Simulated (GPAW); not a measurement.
The system is PtS2.

```
CELL_PARAMETERS angstrom
3.54320 0.00000 0.00000
-1.77160 3.06850 0.00000
0.00000 0.00000 5.03880
ATOMIC_POSITIONS crystal
Pt 0.00000 0.00000 0.00000
S 0.66667 0.33333 0.77300
S 0.33333 0.66667 0.22700
```

- Program: GPAW 26.7.0
- Task: relaxation of cell and atoms
- Functional: BLYP
- Dispersion: D3(BJ)
- Potentials or basis: PAW data sets generated in the run's folder for this functional
- Cutoff: 600 eV
- Basis: pw
- k mesh: 9 × 9 × 5
- Occupations: fermi-dirac, width 0.05 eV
- Spin: no spin polarisation

At the start: pressure 10.0 GPa; volume 18.26 Å³/atom.

Q: How do energy, volume and symmetry change on relaxing?

A: Over 15 steps the energy falls by 97.0 meV/atom and the volume is 17.31 Å³/atom (-5.2 %); space group P-3m1 (No. 164, to 0.05 Å).

The path:
```csv
step,energy change (eV),largest force (eV/Å),pressure (GPa),volume (Å³)
1,0.0000,1.8665,10.03,54.78
2,-0.1265,1.2225,5.10,55.69
3,-0.2117,0.3178,-1.30,56.92
4,-0.2173,0.1814,-2.04,56.93
5,-0.2270,0.0085,-2.71,56.57
6,-0.2401,0.1844,-2.67,55.60
7,-0.2517,0.2499,-1.47,54.18
8,-0.2583,0.1696,0.01,53.26
9,-0.2635,0.0369,1.15,52.77
10,-0.2696,0.0919,1.89,52.43
11,-0.2792,0.2045,2.22,51.98
12,-0.2874,0.1862,1.55,51.68
13,-0.2904,0.0858,0.53,51.79
14,-0.2910,0.0134,0.03,51.91
15,-0.2911,0.0002,-0.01,51.92
```

Final structure:
```
CELL_PARAMETERS angstrom
3.60299 0.00000 0.00000
-1.80149 3.12028 0.00000
0.00000 0.00000 4.61795
ATOMIC_POSITIONS crystal
Pt 0.00000 0.00000 0.00000
S 0.66667 0.33333 0.73488
S 0.33333 0.66667 0.26512
```

Caveat: the real-space grid changes only in steps as the cell moves; pairwise dispersion overbinds metals, which lowers pressure and volume.

Run time: the BLYP+D3(BJ) cell relaxation behind this (3 atoms in its input) took 11 min of wall time on one thread of Arm Neoverse V1. The host was shared with other jobs, which can slow a run.
